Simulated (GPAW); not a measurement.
Runs of GPAW 26.7.0 on MoSe2. The cell holds a slab with vacuum, 12 atoms: a = 3.321 Å, b = 3.321 Å, c = 36.044 Å, α = 90.00°, β = 90.00°, γ = 120.00°. 

```tsv
level	potentials or basis	gap on the mesh (eV)
LDA	the program's PAW data sets (release 1.2.1) made for this functional, pw	(a)
PBEsol	PAW data sets generated in the run's folder for this functional, pw	1.13
RPBE	the program's PAW data sets (release 1.2.1) made for this functional, pw	1.18
PBE	GPAW PAW data sets (gpaw-data 1.2.1), pw	1.16
```

Alike in all rows: task dielectric tensor; no spin polarisation; cell as given; k mesh 6 × 6 × 1; cutoff (eV) 400; smearing fermi-dirac 0.001 eV; the mesh is coarse, so values aren't converged.

Q: Estimate the missing entries.

A: (a) 1.11.

Caveats: all runs use coarse meshes; the long-wavelength limit can be off by several per cent where d states take part.

A k mesh can miss the band edges, and the runs leave out spin-orbit coupling on Mo, Se.

Timing: 4 timed runs behind this (inputs of 12 atoms) took 8.7 to 11 min of wall time each, on one thread of Arm Neoverse V1 or Arm Neoverse V2. The hosts were shared with other jobs, which can slow a run.
